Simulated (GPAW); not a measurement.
# GaN (F-43m) in GPAW: notebook

The runs below take GaN through equation of state, with LDA, SCAN+D3.

Everything below comes from runs of GPAW 26.7.0. Logs are shortened: lines on timing, memory, paths and dates and some standing lists are left out, and cuts for length are marked. The log counts tension as positive stress, the text compression.

## 1. The structure

It takes space group F-43m (No. 216, cubic). Conventional cell: a = 4.507 Å, b = 4.507 Å, c = 4.507 Å, α = 90.00°, β = 90.00°, γ = 90.00°. Ga (site symmetry -43m) is surrounded by 4 N at 1.95 Å. N (site symmetry -43m) is surrounded by 4 Ga at 1.95 Å.

The cell is a database's computed one.

## 2. Equation of state, LDA

Contents of run.py:

```python
from ase import Atoms
from ase.eos import EquationOfState
from ase.io import Trajectory
from ase.units import GPa
from gpaw import GPAW, PW

atoms = Atoms(['Ga', 'N'],
              cell=[[0.0, 2.2535006075, 2.2535006075],
                    [2.2535006075, 0.0, 2.2535006075],
                    [2.2535006075, 2.2535006075, 0.0]],
              scaled_positions=[[0.0, 0.0, 0.0],
                                [0.25, 0.25, 0.25]],
              pbc=True)

traj = Trajectory('eos.traj', 'w')
volumes, energies = [], []
for x in [0.94, 0.96, 0.98, 1.0, 1.02, 1.04, 1.06]:
    a = atoms.copy()
    a.set_cell(atoms.cell * x**(1 / 3), scale_atoms=True)
    calc = GPAW(mode=PW(1600),
                xc='LDA',
                kpts={'size': (10, 10, 10), 'gamma': True},
                occupations={'name': 'fermi-dirac', 'width': 0.05},
                setups='hgh',
                nbands=-7,
                convergence={'density': 1e-05, 'energy': 1e-05},
                maxiter=150,
                txt=f'eos-{x:.2f}.txt')
    a.calc = calc
    energies.append(a.get_potential_energy(force_consistent=True))
    volumes.append(a.get_volume())
    p = -a.get_stress()[:3].mean() / GPa
    calc.write(f'eos-{x:.2f}.gpw')
    traj.write(a)
    print(f'{x:.2f} {volumes[-1]:10.4f} A^3 {energies[-1]:14.6f} eV {p:9.3f} GPa', flush=True)

v0, e0, B = EquationOfState(volumes, energies, eos='birchmurnaghan').fit()
print(f'V0 = {v0:.4f} A^3, E0 = {e0:.6f} eV, B0 = {B / GPa:.2f} GPa')
```

Potentials or basis: HGH pseudopotentials, pw.

Command:

```console
> OMP_NUM_THREADS=1 python run.py
```

The program printed:

```text
__  _  _
 | _ |_)|_||  |
 |__||  | ||/\| - 26.7.0

Input parameters:
  mode=PW(ecut=1600.0),
  convergence={'density': 1e-05, 'energy': 1e-05},
  kpts=MonkhorstPack(size=(10, 10, 10), gamma=True),
  maxiter=150,
  nbands=-7,
  occupations=Occupations(name='fermi-dirac', width=0.05),
  setups={'default': 'hgh'},
  xc=XC(name='LDA')

Diagonalizing LCAO Hamiltonian
Converting LCAO to pw mode

           N
       Ga

Atoms  # Å, Bohr magnetons
|   | symbol |        x |        y |        z |    initial magnetic moments |
|---|--------|----------|----------|----------|-----------------------------|
| 0 |     Ga | 0.000000 | 0.000000 | 0.000000 | ( 0.0000,  0.0000,  0.0000) |
| 1 |      N | 1.103749 | 1.103749 | 1.103749 | ( 0.0000,  0.0000,  0.0000) |

Unit cell  # Å
| periodic |        x |        y |        z |  lengths |    angles |
|----------|----------|----------|----------|----------|-----------|
|      yes | 0.000000 | 2.207498 | 2.207498 | 3.121873 | 60.000000 |
|      yes | 2.207498 | 0.000000 | 2.207498 | 3.121873 | 60.000000 |
|      yes | 2.207498 | 2.207498 | 0.000000 | 3.121873 | 60.000000 |

Number of symmetries: 24
Symmetry operations  # r_c * U_cc + t_c -> r_c
|    | kind |            matrix            |
|----|------|------------------------------|
|  0 |  E   |  1, 0, 0,  0, 1, 0,  0, 0, 1 |
|  1 |  σ   |  1, 0, 0,  0, 0, 1,  0, 1, 0 |
|  2 |  σ   |  1, 0,-1,  0, 1,-1,  0, 0,-1 |
|  3 |  C3  |  1, 0,-1,  0, 0,-1,  0, 1,-1 |
|  4 |  C3  |  1,-1, 0,  0,-1, 1,  0,-1, 0 |
|  5 |  σ   |  1,-1, 0,  0,-1, 0,  0,-1, 1 |
|  6 |  σ   |  0, 1, 0,  1, 0, 0,  0, 0, 1 |
|  7 |  C3  |  0, 1, 0,  0, 0, 1,  1, 0, 0 |
|  8 |  C2  |  0, 1,-1,  1, 0,-1,  0, 0,-1 |
|  9 |  S4  |  0, 1,-1,  0, 0,-1,  1, 0,-1 |
| 10 |  C3  |  0, 0, 1,  1, 0, 0,  0, 1, 0 |
| 11 |  σ   |  0, 0, 1,  0, 1, 0,  1, 0, 0 |
| 12 |  S4  |  0, 0,-1,  1, 0,-1,  0, 1,-1 |
| 13 |  C3  |  0, 0,-1,  0, 1,-1,  1, 0,-1 |
| 14 |  S4  |  0,-1, 1,  1,-1, 0,  0,-1, 0 |
| 15 |  C2  |  0,-1, 1,  0,-1, 0,  1,-1, 0 |
| 16 |  C3  |  0,-1, 0,  1,-1, 0,  0,-1, 1 |
| 17 |  S4  |  0,-1, 0,  0,-1, 1,  1,-1, 0 |
| 18 |  S4  | -1, 1, 0, -1, 0, 1, -1, 0, 0 |
| 19 |  C3  | -1, 1, 0, -1, 0, 0, -1, 0, 1 |
| 20 |  C3  | -1, 0, 1, -1, 1, 0, -1, 0, 0 |
| 21 |  S4  | -1, 0, 1, -1, 0, 0, -1, 1, 0 |
| 22 |  σ   | -1, 0, 0, -1, 1, 0, -1, 0, 1 |
| 23 |  C2  | -1, 0, 0, -1, 0, 1, -1, 1, 0 |

BZ-sampling:
  Number of BZ points: 1000
  Number of IBZ points: 47

  Monkhorst-Pack size: [10, 10, 10]
  Monkhorst-Pack shift: [0.05, 0.05, 0.05]

K-points  # in reciprocal-cell coordinates
|     |                                coordinates |     weight |
|-----|--------------------------------------------|------------|
|   0 | (  0.00000000,   0.00000000,   0.00000000) | 0.00100000 |
|   1 | (  0.10000000,   0.10000000,   0.00000000) | 0.00600000 |
|   2 | (  0.10000000,   0.10000000,   0.10000000) | 0.00800000 |
|   3 | (  0.20000000,   0.10000000,   0.10000000) | 0.01200000 |
|   4 | (  0.20000000,   0.20000000,   0.00000000) | 0.00600000 |
|   5 | (  0.20000000,   0.20000000,   0.10000000) | 0.02400000 |
|   6 | (  0.20000000,   0.20000000,   0.20000000) | 0.00800000 |
|   7 | (  0.30000000,   0.20000000,   0.10000000) | 0.02400000 |
|   8 | (  0.30000000,   0.20000000,   0.20000000) | 0.02400000 |
|   9 | (  0.30000000,   0.30000000,   0.00000000) | 0.00600000 |
| ... |                                            |            |
|  46 | (  0.50000000,   0.50000000,   0.50000000) | 0.00400000 |

Plane wave coefficients: 3142
Cutoff: 1600.0 eV

Spin-components: 1 (collinear spins)
Bands:           11
Projectors:      8
Spin-degeneracy: 2
Datatype:        complex128

Parallelization:
  kpt:    1
  domain: 1
  band:   1

Density:
  Valence electrons: 8.0
  Components: 1
  Grid points: [30 30 30]
  Charge: 0.0  # |e|

Potential:
  Grid points: [30 30 30]

species:
  HGH setup for Ga
      Valence Z=3, rloc=0.56000
      Local part coeffs: zeros
      Projectors:
          l=0, rc=0.61079
          l=1, rc=0.70460
          l=2, rc=0.98258
      Diagonal coefficients of nonlocal parts:
          l=0:  2.36932, -0.24901, -0.55180
          l=1:  0.74630, -0.51313
          l=2:  0.07544

    LCAO basis set for Ga:
      Name: atompaw.sz
      This basis set was not loaded from a file
      Number of radial functions: 2
      Number of spherical harmonics: 4
        l=0, rc=8.9500 Bohr: 1s e=-0.332 f=2.000
        l=1, rc=8.9500 Bohr: 1p e=-0.094 f=1.000
      Number of RI-basis functions 0

  HGH setup for N
      Valence Z=5, rloc=0.28918
      Local part coeffs: -12.23482, 1.76641
      Projectors:
          l=0, rc=0.25661
          l=1, rc=0.27013
      Diagonal coefficients of nonlocal parts:
          l=0: 13.55224
          l=1:  0.00000

    LCAO basis set for N:
      Name: atompaw.sz
      This basis set was not loaded from a file
      Number of radial functions: 2
      Number of spherical harmonics: 4
        l=0, rc=8.9500 Bohr: 1s e=-0.676 f=2.000
        l=1, rc=8.9500 Bohr: 1p e=-0.266 f=3.000
      Number of RI-basis functions 0

Reference energy: 0.000000  # eV

eigensolver:
  PPCG
  Converge bands: occupied
  niter=2

density mixing:
  MSR1-Mixer
  Pratt-step length: 0.05
  Maximum mixing coefficient: 0.75
  Old densities: 10
  SVD Regularization: 0.005
  Good broyden scale: 1.0
  Trust region scale: 1.0
  Backstep threshold: 4.0
  History deletion threshold: 6.0
  Fourier metric: weight=20.0, sigma=0.015

occupation numbers:
  Fermi-Dirac:
    width: 0.0500  # eV

poisson solver:
  ecut: 12800.0  # eV

xc functional:
  name: None

convergence criteria:
[... 6 lines left out ...]
|iter     | |      energy | eigst |  dens |
|---------|-|-------------|-------|-------|
|iter:   1| | -335.980261 | -0.14 |       |
|iter:   2| | -335.535466 | -1.82 | -0.59 |
|iter:   3| | -334.218052 | -0.63 | -0.64 |
|iter:   4| | -334.206393 | -2.76 | -1.28 |
|iter:   5| | -334.203152 | -3.20 | -1.58 |
|iter:   6| | -334.203155 | -5.43 | -2.95 |
|iter:   7| | -334.203157c| -6.69 | -3.30 |
|iter:   8| | -334.203157c| -7.71c| -4.88 |
|iter:   9| | -334.203157c| -8.64c| -5.55c|

Converged in 9 steps
Energy contributions relative to reference atoms: (reference = 0.000000)

Energy contributions:
  Kinetic:         258.001134
  Coulomb:        -469.322224
  Zero:            -31.077509
  External:          0.000000
  Xc:              -91.804559
  Entropy:          -0.000000
  Spinorbit:         0.000000
  ----------------------------
  Free energy:    -334.203157
  Extrapolated:   -334.203157

dipole moment: (-7.837905, -7.837905, -7.837905)  # |e|*Ang

Fermi level: 5.923
Eigenvalues  # (at kpt = [0.000, 0.000, 0.000])
| band index |      eig [eV] | occ [0-2] |
|------------|---------------|-----------|
|          0 |       -11.159 |     2.000 |
|          1 |         4.900 |     2.000 |
|          2 |         4.900 |     2.000 |
|          3 |         4.900 |     2.000 |
|          4 |         7.639 |     0.000 |
|          5 |        15.747 |     0.000 |
|          6 |        15.747 |     0.000 |
|          7 |        15.747 |     0.000 |
|          8 |        23.350 |     0.000 |
|          9 |        24.497 |     0.000 |
|         10 |        24.497 |     0.000 |

Gap: 2.738 eV
Transition (v -> c):
  (s=0, k=0, n=3, [0.00, 0.00, 0.00]) -> (s=0, k=0, n=4, [0.00, 0.00, 0.00])
No difference between direct/indirect transitions

Stress tensor  # eV/Ang^3
|        x |        y |        z |
|----------|----------|----------|
| 0.095883 | 0.000000 | 0.000000 |
| 0.000000 | 0.095883 | 0.000000 |
| 0.000000 | 0.000000 | 0.095883 |

# Writing to eos-0.94.gpw (mode='')
```

eos-0.98.txt:

```text
SCF iterations
|iter     | |      energy | eigst |  dens |
|---------|-|-------------|-------|-------|
|iter:   1| | -335.835322 | -0.16 |       |
|iter:   2| | -335.400105 | -1.82 | -0.59 |
|iter:   3| | -334.142610 | -0.66 | -0.64 |
|iter:   4| | -334.130486 | -2.79 | -1.27 |
|iter:   5| | -334.126921 | -3.16 | -1.57 |
|iter:   6| | -334.126922 | -5.39 | -2.93 |
[... 35 lines left out ...]
|         10 |        23.723 |     0.000 |

Gap: 2.395 eV
Transition (v -> c):
  (s=0, k=0, n=3, [0.00, 0.00, 0.00]) -> (s=0, k=0, n=4, [0.00, 0.00, 0.00])
No difference between direct/indirect transitions

Stress tensor  # eV/Ang^3
|         x |         y |         z |
|-----------|-----------|-----------|
|  0.133146 |  0.000000 | -0.000000 |
|  0.000000 |  0.133146 | -0.000000 |
| -0.000000 | -0.000000 |  0.133146 |

# Writing to eos-0.98.gpw (mode='')
```

Wall time 3.5 min (1 thread of Arm Neoverse V1, shared host); peak memory 0.28 GiB.

Results:

```yaml
Equilibrium_volume: "10.18 Å³/atom (rough: see the caveat)"
Bulk_modulus: 206 GPa (rough)
```

Energy against volume, from the lowest point:
```tsv
volume (Å³/atom)	energy (meV/atom)
10.757	0.00
10.986	16.76
11.215	38.12
11.444	63.37
11.673	92.05
11.902	123.78
12.131	158.54
```

Caveat: the minimum lies near or beyond the end of the volumes run; HGH potentials are hard and often keep d shells in the core, so these values are rough.

## 3. Equation of state, SCAN+D3

Contents of run.py:

```python
from ase.calculators.mixing import SumCalculator
from ase.eos import EquationOfState
from ase.io import Trajectory
from ase.spacegroup import crystal
from ase.units import GPa
from dftd3.ase import DFTD3
from gpaw import GPAW, PW

# Ga 4a
# N 4d
atoms = crystal(['Ga', 'N'],
                basis=[[0.0, 0.0, 0.0],
                       [0.25, 0.25, 0.75]],
                spacegroup=216, setting=1,  # F-43m
                cellpar=[4.50700122, 4.50700122, 4.50700122, 90.0, 90.0, 90.0],
                primitive_cell=True)

traj = Trajectory('eos.traj', 'w')
volumes, energies = [], []
for x in [0.94, 0.96, 0.98, 1.0, 1.02, 1.04, 1.06]:
    a = atoms.copy()
    a.set_cell(atoms.cell * x**(1 / 3), scale_atoms=True)
    calc = GPAW(mode=PW(800),
                xc='MGGA_X_SCAN+MGGA_C_SCAN',
                kpts={'size': (10, 10, 10), 'gamma': True},
                occupations={'name': 'fermi-dirac', 'width': 0.05},
                nbands=11,
                convergence={'density': 1e-05, 'energy': 1e-05},
                maxiter=150,
                txt=f'eos-{x:.2f}.txt')
    a.calc = SumCalculator([calc, DFTD3(method='scan', damping='d3zero')])
    energies.append(a.get_potential_energy())
    volumes.append(a.get_volume())
    p = -a.get_stress()[:3].mean() / GPa
    calc.write(f'eos-{x:.2f}.gpw')
    traj.write(a)
    print(f'{x:.2f} {volumes[-1]:10.4f} A^3 {energies[-1]:14.6f} eV {p:9.3f} GPa', flush=True)

v0, e0, B = EquationOfState(volumes, energies, eos='birchmurnaghan').fit()
print(f'V0 = {v0:.4f} A^3, E0 = {e0:.6f} eV, B0 = {B / GPa:.2f} GPa')
```

Potentials or basis: GPAW PAW data sets (gpaw-data 1.2.1), pw.

Command:

```console
> OMP_NUM_THREADS=1 python run.py
```

It took 5.7 min on 1 thread of Arm Neoverse V1, shared host; peak memory 0.56 GiB.

It converged, with:

| Quantity | Value |
| --- | --- |
| Equilibrium volume | 11.67 Å³/atom (rough: see the caveat) |
| Bulk modulus | 219 GPa (rough) |

Energy against volume, from the lowest point:
```csv
volume (Å³/atom),energy (meV/atom)
10.757,56.31
10.986,30.46
11.215,13.11
11.444,3.23
11.673,0.00
11.902,3.55
12.131,11.83
```

Caveat: the data sets keep Ga 3d, Li 1s and Be 1s frozen, and some such compounds lay over 1.5 % in volume off other programs; the PAW data sets were made with another functional, which shifts forces and pressure a little.

(Continued in part 2 of 2.)
